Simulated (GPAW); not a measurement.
Runs of GPAW 26.7.0 on CdSe. The structure is cubic, space group F-43m (No. 216). Conventional cell: a = 6.141 Å, b = 6.141 Å, c = 6.141 Å, α = 90.00°, β = 90.00°, γ = 90.00°. Cd (site symmetry -43m) is surrounded by 4 Se at 2.66 Å. Se (site symmetry -43m) has 4 Cd at 2.66 Å as nearest neighbours. Measurements of this composition are mostly on another form, of space group No. 186.

```csv
task,level,potentials or basis,cell,smearing,eigensolver,optimizer,fmax,max steps,convergence,gap on the mesh (eV),pressure (GPa)
single point,PBE,"GPAW PAW data sets (gpaw-data 1.2.1), pw",as given,gaussian 0.03 eV,-,-,-,-,-,0.54,1.1
single point,PBEsol,"PAW data sets generated in the run's folder for this functional, pw",as given,gaussian 0.02 eV,-,-,-,-,-,0.42,-1.6
single point,PBE,"GPAW PAW data sets (gpaw-data 1.2.1), pw",as given,gaussian 0.029 eV,-,-,-,-,-,0.54,1.1
single point,RPBE,"the program's PAW data sets (release 1.2.1) made for this functional, pw",as given,gaussian 0.05 eV,-,-,-,-,-,0.72,(a)
relaxation of cell and atoms,BLYP+D4,"PAW data sets generated in the run's folder for this functional, pw",relaxed,fermi-dirac 0.05 eV,davidson,BFGS,0.02 eV/Å,60,density=1e-05 forces=0.0001,(b),0.0
```

Alike in all rows: no spin polarisation; k mesh 8 × 8 × 8; cutoff (eV) 600.

Estimate the missing entries.

(a) 3.0; (b) 0.47.

Caveats: the relaxation stopped at its first step, so nothing moved (some runs); the real-space grid changes only in steps as the cell moves (some runs).

A k mesh can miss the band edges, and the runs leave out spin-orbit coupling on Cd, Se.

Wall time of the runs with 2 atoms in the input: PBE single point (2 runs), 15 to 16 s each; RPBE single point, 18 s; PBEsol single point, 20 s; BLYP+D4 cell relaxation, 20 s. They ran on one thread of Arm Neoverse V1. Each time covers all that its run computed. The hosts were shared with other jobs, which can slow a run.
